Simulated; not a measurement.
**HfS under changes of volume**

One of the cells (17.016 Å³/atom); the others are scaled copies at fixed shape and fractional positions:

```xyz
2
Lattice="3.3852 0.0000 0.0000 -1.6926 2.9317 0.0000 0.0000 0.0000 3.4292" Properties=species:S:1:pos:R:3 pbc="T T T"
Hf    0.0000    0.0000    0.0000
S     1.6926    0.9772    1.7146
```

The cell comes from a database or a generator and needn't be the stable form of this composition.

```yaml
Program: an electronic-structure code
Functional: PBE
Potentials_or_basis: built-in PAW
Cutoff: "420 eV (not typed: the program's choice for these potentials)"
k_mesh: 9 × 9 × 8
Occupations: fermi-dirac, width 0.05 eV
Spin: no spin polarisation
```

```tsv
volume (Å³/atom)	energy over the lowest point (meV/atom)	pressure (GPa)
15.995	?	?
16.336	25.68	9.4
16.676	9.79	5.6
17.016	1.48	2.2
17.357	0.00	-0.8
17.697	4.67	-3.5
18.037	14.88	-6.0
```

Question: What does the run at 15.995 Å³/atom give?

Answer: Energy over the lowest point 50.02 meV/atom; pressure 13.6 GPa.

Worked out: A Birch-Murnaghan fit of order 3 (a polynomial in V^(-2/3)) to the other rows has its minimum at 17.26 Å³/atom with B0 = V·E''(V) = 151 GPa and B' = 4.3 at fixed shape and positions, which overstates the stiffness. It gives 50.08 meV/atom at 15.995 Å³/atom, against the run's 50.02, and -dE/dV = 13.6 GPa, against 13.6.

Energies are extrapolated to zero smearing.

Timing: 7 timed runs behind this (PBE single point; inputs of 2 atoms) took 1.4 to 2.2 s of wall time each (median 1.9 s), on 2 threads of AMD EPYC 7B13 (Zen 3). Launch command: `dft run input.yaml --threads 2 --pin off --max-ram 5120MiB --backend cpu --events-out ev --progress --plain --runs-dir out`. The hosts were shared, so the times are rough. The program was a development build.
